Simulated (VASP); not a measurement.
# ZrRu (Pm-3m) in VASP: a series of runs

The runs below take ZrRu through single point, relaxation of cell and atoms, with PBE.

Everything below comes from runs of VASP 6.6.1. Logs are shortened: lines on timing, memory, paths and dates and some standing lists are left out, and cuts for length are marked.

**1. Starting point**

It takes space group Pm-3m (No. 221, cubic). The conventional cell has a = 3.270 Å, b = 3.270 Å, c = 3.270 Å, α = 90.00°, β = 90.00°, γ = 90.00°. Zr (site symmetry m-3m) is surrounded by 8 Ru at 2.83 Å. Around Ru (site symmetry m-3m) lie 8 Zr at 2.83 Å.

**2. Single point, PBE**

INCAR reads:

```
PREC = Accurate
ENCUT = 520
EDIFF = 1E-6
ISMEAR = 0
SIGMA = 0.1
LREAL = False
LASPH = True
NELM = 100
ALGO = Normal
ISIF = 2
LWAVE = False
LCHARG = True
GGA = PE
LELF = True
LVHAR = True
NBANDS = 20
```

KPOINTS reads:

```
regular mesh
0
Gamma
  14 14 14
```

POSCAR reads:

```
ZrRu
1.0
    3.2701263220      0.0000000000      0.0000000000
    0.0000000000      3.2701263220      0.0000000000
    0.0000000000      0.0000000000      3.2701263220
Zr Ru
1 1
Direct
    0.5000000000      0.5000000000      0.5000000000
    0.0000000000      0.0000000000      0.0000000000
```

Potentials or basis: VASP PAW PBE potentials, release 64 (Zr_sv, Ru_pv).

The run is started by

```console
$ cat potpaw_PBE.64/Zr_sv/POTCAR potpaw_PBE.64/Ru_pv/POTCAR > POTCAR
$ mpirun -np 1 vasp_std > vasp.out
```

OUTCAR:

```text
PREC = Accurate
   ENCUT = 520
   EDIFF = 1E-6
   ISMEAR = 0
   LREAL = False
   LASPH = True
   NELM = 100
   ISIF = 2
   GGA = PE

 ion  position               nearest neighbor table
   1  0.500  0.500  0.500-   2 2.83   2 2.83   2 2.83   2 2.83   2 2.83   2 2.83   2 2.83   2 2.83

   2  0.000  0.000  0.000-   1 2.83   1 2.83   1 2.83   1 2.83   1 2.83   1 2.83   1 2.83   1 2.83

  LATTYP: Found a simple cubic cell.
 ALAT       =     3.2701263220

  Lattice vectors:

 A1 = (   3.2701263220,   0.0000000000,   0.0000000000)
 A2 = (   0.0000000000,   3.2701263220,   0.0000000000)
 A3 = (   0.0000000000,   0.0000000000,   3.2701263220)

Analysis of symmetry for initial positions (statically):
=====================================================================
 Subroutine PRICEL returns:
 Original cell was already a primitive cell.

 Routine SETGRP: Setting up the symmetry group for a
 simple cubic supercell.

 Subroutine GETGRP returns: Found 48 space group operations
 (whereof 48 operations were pure point group operations)
 out of a pool of 48 trial point group operations.

The static configuration has the point symmetry O_h .

Analysis of symmetry for dynamics (positions and initial velocities):
=====================================================================
 Subroutine PRICEL returns:
 Original cell was already a primitive cell.

 Routine SETGRP: Setting up the symmetry group for a
 simple cubic supercell.

 Subroutine GETGRP returns: Found 48 space group operations
 (whereof 48 operations were pure point group operations)
 out of a pool of 48 trial point group operations.

The dynamic configuration has the point symmetry O_h .

 Subroutine INISYM returns: Found 48 space group operations
 (whereof 48 operations are pure point group operations),
 and found     1 'primitive' translations

----------------------------------------------------------------------------------------

                                     Primitive cell

  volume of cell :      34.9698

  direct lattice vectors                    reciprocal lattice vectors
     3.270126322  0.000000000  0.000000000     0.305798584  0.000000000  0.000000000
     0.000000000  3.270126322  0.000000000     0.000000000  0.305798584  0.000000000
     0.000000000  0.000000000  3.270126322     0.000000000  0.000000000  0.305798584

  length of vectors
     3.270126322  3.270126322  3.270126322     0.305798584  0.305798584  0.305798584

  position of ions in fractional coordinates (direct lattice)
     0.500000000  0.500000000  0.500000000
     0.000000000  0.000000000  0.000000000

  ion indices of the primitive-cell ions
   primitive index   ion index
                 1           1
                 2           2

----------------------------------------------------------------------------------------

 KPOINTS: regular mesh

Automatic generation of k-mesh.
 Grid dimensions read from file:
 generate k-points for:   14   14   14

 Generating k-lattice:

  Cartesian coordinates                     Fractional coordinates (reciprocal lattice)
     0.021842756  0.000000000  0.000000000     0.071428571  0.000000000  0.000000000
     0.000000000  0.021842756  0.000000000     0.000000000  0.071428571  0.000000000
     0.000000000  0.000000000  0.021842756     0.000000000  0.000000000  0.071428571

  Length of vectors
     0.021842756  0.021842756  0.021842756

  Shift w.r.t. Gamma in fractional coordinates (k-lattice)
     0.000000000  0.000000000  0.000000000

 Subroutine IBZKPT returns following result:
 ===========================================

 Found    120 irreducible k-points:

 Following reciprocal coordinates:
            Coordinates               Weight
  0.000000  0.000000  0.000000      1.000000
  0.071429  0.000000  0.000000      6.000000
  0.142857  0.000000  0.000000      6.000000
  0.214286  0.000000  0.000000      6.000000
  0.285714  0.000000  0.000000      6.000000
  0.357143  0.000000  0.000000      6.000000
[... 16 lines left out ...]
  0.285714  0.214286  0.000000     24.000000
  0.357143  0.214286  0.000000     24.000000
 [... further k-points ...]
   k-points           NKPTS =    120   k-points in BZ     NKDIM =    120   number of bands    NBANDS=     20
   number of dos      NEDOS =    301   number of ions     NIONS =      2
   total plane-waves  NPLWV =  13824
   dimension x,y,z NGX =    24 NGY =   24 NGZ =   24
   dimension x,y,z NGXF=    48 NGYF=   48 NGZF=   48
   ions per type =               1   1
   NGX,Y,Z   is equivalent  to a cutoff of  12.20, 12.20, 12.20 a.u.
   NGXF,Y,Z  is equivalent  to a cutoff of  24.40, 24.40, 24.40 a.u.
 SYSTEM =  unknown system
   PREC   = accura    normal or accurate (medium, high low for compatibility)
   ISTART =      0    job   : 0-new  1-cont  2-samecut
   ICHARG =      2    charge: 1-file 2-atom 10-const
   ISPIN  =      1    spin polarized calculation?
   LNONCOLLINEAR =      F non collinear calculations
   LSORBIT =      F    spin-orbit coupling
   LASPH  =      T    aspherical Exc in radial PAW
   ENCUT  =  520.0 eV  38.22 Ry    6.18 a.u.   6.08  6.08  6.08*2*pi/ulx,y,z
   NELM   =    100;   NELMIN=  2; NELMDL= -5     # of ELM steps
   EDIFF  = 0.1E-05   stopping-criterion for ELM
   LREAL  =      F    real-space projection
   EDIFFG = 0.1E-04   stopping-criterion for IOM
   NSW    =      0    number of steps for IOM
   IBRION =     -1    ionic relax: 0-MD 1-quasi-New 2-CG
   NFREE  =      0    steps in history (QN), initial steepest desc. (CG)
   ISIF   =      2    stress and relaxation
   ISYM   =      2    0-nonsym 1-usesym 2-fastsym
   POTIM  = 0.5000    time-step for ionic-motion
   TEBEG  =    0.0;   TEEND  =   0.0 temperature during run
   PSTRESS=    0.0 pullay stress
   NELECT =      26.0000    total number of electrons
   NUPDOWN=      -1.0000    fix difference up-down
   EMIN   =  10.00;   EMAX   =-10.00  energy-range for DOS
   EFERMI =   0.00;   METHOD = LEGACY
   ISMEAR =     0;   SIGMA  =   0.10  broadening in eV -4-tet -1-fermi 0-gaus
   EFERMI_NEDOS =   21; number of points for ismear=-14 and -15
   IALGO  =     38    algorithm
   IMIX   =      4    mixing-type and parameters
     AMIX     =   0.40;   BMIX     =  1.00
     AMIX_MAG =   1.60;   BMIX_MAG =  1.00
  volume/ion in A,a.u.               =      17.48       117.99
  Fermi-wavevector in a.u.,A,eV,Ry     =   1.483092  2.802637 29.926855  2.199562
  Thomas-Fermi vector in A             =   2.596797
   LORBIT       =      0    0 simple, 1 ext, 2 COOP (PROOUT), +10 PAW based schemes
   GGA     = PE    functional components
   LHFCALC =     F    Hartree Fock is set to
   AEXX    =    0.0000 exact exchange contribution
   IVDW    =     0    specifies the selected vdW correction
   LEPSILON=     F    determine dielectric tensor
   LRPA    =     F    only Hartree local field effects (RPA)
 non-spin polarized calculation
 Gauss-broadening in eV      SIGMA  =   0.10
  energy-cutoff  :      520.00
  volume of cell :       34.97
 maximum number of plane-waves:       968
   NGX = 13   NGY = 13   NGZ = 13

 number of electron      26.0000004 magnetization

 Free energy of the ion-electron system (eV)
  ---------------------------------------------------
  ext. energy  EPLUGINS =         0.00000000
  ---------------------------------------------------
  free energy    TOTEN  =       -19.06005673 eV

  energy without entropy =      -19.05658607  energy(sigma->0) =      -19.05832140

 E-fermi :  11.0871     XC(G=0): -12.5295

 val. band max:       11.0615259553   @ k =   0.5000   0.3571   0.1429
 cond. band min:      11.0887641457   @ k =   0.3571   0.0714   0.0714
 fundamental gap:      0.0272381904
 Fermi energy:        11.0870553973

 k-point     1 :       0.0000    0.0000    0.0000
  band No.  band energies     occupation
      1     -37.8430      2.00000
      2     -31.4736      2.00000
      3     -31.4736      2.00000
      4     -31.4736      2.00000
      5     -15.6739      2.00000
      6     -15.6739      2.00000
[... 12 lines left out ...]
     19      19.4588      0.00000
     20      19.4588      0.00000

 k-point     2 :       0.0714    0.0000    0.0000
  band No.  band energies     occupation
      1     -37.8415      2.00000
      2     -31.4764      2.00000
      3     -31.4731      2.00000
      4     -31.4731      2.00000
      5     -15.6988      2.00000
      6     -15.6731      2.00000
[... 12 lines left out ...]
     19      19.1532      0.00000
     20      19.9232      0.00000

 k-point     3 :       0.1429    0.0000    0.0000
  band No.  band energies     occupation
      1     -37.8376      2.00000
      2     -31.4842      2.00000
      3     -31.4719      2.00000
      4     -31.4719      2.00000
      5     -15.7680      2.00000
      6     -15.6709      2.00000
[... 12 lines left out ...]
     19      18.3997      0.00000
     20      20.9937      0.00000

 k-point     4 :       0.2143    0.0000    0.0000
  band No.  band energies     occupation
      1     -37.8318      2.00000
      2     -31.4955      2.00000
      3     -31.4701      2.00000
      4     -31.4701      2.00000
      5     -15.8665      2.00000
      6     -15.6676      2.00000
[... 12 lines left out ...]
     19      17.5182      0.00000
     20      22.3219      0.00000

 k-point     5 :       0.2857    0.0000    0.0000
  band No.  band energies     occupation
      1     -37.8255      2.00000
      2     -31.5079      2.00000
      3     -31.4681      2.00000
      4     -31.4681      2.00000
      5     -15.9739      2.00000
      6     -15.6640      2.00000
[... 12 lines left out ...]
     19      16.8266      0.00000
     20      22.2078      0.00000

 k-point     6 :       0.3571    0.0000    0.0000
  band No.  band energies     occupation
      1     -37.8197      2.00000
      2     -31.5190      2.00000
      3     -31.4662      2.00000
      4     -31.4662      2.00000
      5     -16.0690      2.00000
      6     -15.6607      2.00000
[... 12 lines left out ...]
     19      16.5584      0.00000
     20      22.2077      0.00000

 k-point     7 :       0.4286    0.0000    0.0000
  band No.  band energies     occupation
      1     -37.8157      2.00000
      2     -31.5267      2.00000
      3     -31.4650      2.00000
      4     -31.4650      2.00000
      5     -16.1339      2.00000
      6     -15.6584      2.00000
[... 12 lines left out ...]
     19      16.6276      0.00000
     20      22.2076      0.00000
[... 277 lines left out ...]
 k-point    20 :       0.4286    0.1429    0.0000
  band No.  band energies     occupation
      1     -37.8072      2.00000
      2     -31.5294      2.00000
      3     -31.4799      2.00000
      4     -31.4636      2.00000
      5     -16.1152      2.00000
      6     -15.7357      2.00000
[... 12 lines left out ...]
     19      16.7367      0.00000
     20      22.2074      0.00000

 k-point    21 :       0.5000    0.1429    0.0000
  band No.  band energies     occupation
      1     -37.8056      2.00000
      2     -31.5323      2.00000
      3     -31.4798      2.00000
      4     -31.4632      2.00000
      5     -16.1373      2.00000
      6     -15.7342      2.00000
[... 12 lines left out ...]
     19      16.7156      0.00000
     20      22.2076      0.00000

 k-point    22 :       0.2143    0.2143    0.0000
  band No.  band energies     occupation
      1     -37.8181      2.00000
      2     -31.5014      2.00000
      3     -31.4899      2.00000
      4     -31.4669      2.00000
      5     -15.8665      2.00000
      6     -15.8261      2.00000
[... 12 lines left out ...]
     19      18.5718      0.00000
     20      20.9088      0.00000

 k-point    23 :       0.2857    0.2143    0.0000
  band No.  band energies     occupation
      1     -37.8102      2.00000
      2     -31.5122      2.00000
      3     -31.4937      2.00000
      4     -31.4650      2.00000
      5     -15.9496      2.00000
      6     -15.8312      2.00000
[... 12 lines left out ...]
     19      17.9302      0.00000
     20      21.4844      0.00000

 k-point    24 :       0.3571    0.2143    0.0000
  band No.  band energies     occupation
      1     -37.8031      2.00000
      2     -31.5240      2.00000
      3     -31.4951      2.00000
      4     -31.4634      2.00000
      5     -16.0358      2.00000
      6     -15.8231      2.00000
[... 12 lines left out ...]
     19      17.2191      0.00000
     20      22.2482      0.00000

 [... further k-points ...]

------------------------ aborting loop because EDIFF is reached ----------------------------------------

  FORCE on cell =-STRESS in cart. coord.  units (eV):
  Direction    XX          YY          ZZ          XY          YZ          ZX
  --------------------------------------------------------------------------------------
  -------------------------------------------------------------------------------------
  Total       -0.0052682     -0.0052682     -0.0052682      0.0000000      0.0000000      0.0000000
  in kB       -0.2413698     -0.2413698     -0.2413698      0.0000000      0.0000000      0.0000000
  external PRESSURE =      -0.2413698 kB  Pullay stress =       0.0000000 kB

 VOLUME and BASIS-vectors are now :
 -----------------------------------------------------------------------------
  energy-cutoff  :      520.00
  volume of cell :       34.97
      direct lattice vectors                 reciprocal lattice vectors
     3.270126322  0.000000000  0.000000000     0.305798584  0.000000000  0.000000000
     0.000000000  3.270126322  0.000000000     0.000000000  0.305798584  0.000000000
     0.000000000  0.000000000  3.270126322     0.000000000  0.000000000  0.305798584

 POSITION                                       TOTAL-FORCE (eV/Angst)
 -----------------------------------------------------------------------------------
      1.63506      1.63506      1.63506         0.000000      0.000000      0.000000
      0.00000      0.00000      0.00000         0.000000      0.000000      0.000000
 -----------------------------------------------------------------------------------
    total drift:                                0.000000      0.000000     -0.000000

  FREE ENERGIE OF THE ION-ELECTRON SYSTEM (eV)
  ---------------------------------------------------
  free  energy   TOTEN  =       -19.0600567313 eV

  energy  without entropy=      -19.0565860713  energy(sigma->0) =      -19.05832140
```

It took 25 s on 1 thread of Intel Xeon 6975P-C (Granite Rapids), shared host; peak memory 0.2 GiB.

Results:

| Property | Result |
| --- | --- |
| Free energy | -19.0601 eV |
| Pressure | 0.0 GPa |
| Band gap on the k mesh | none (metal or under the smearing width) |

(Continued in part 2 of 2.)
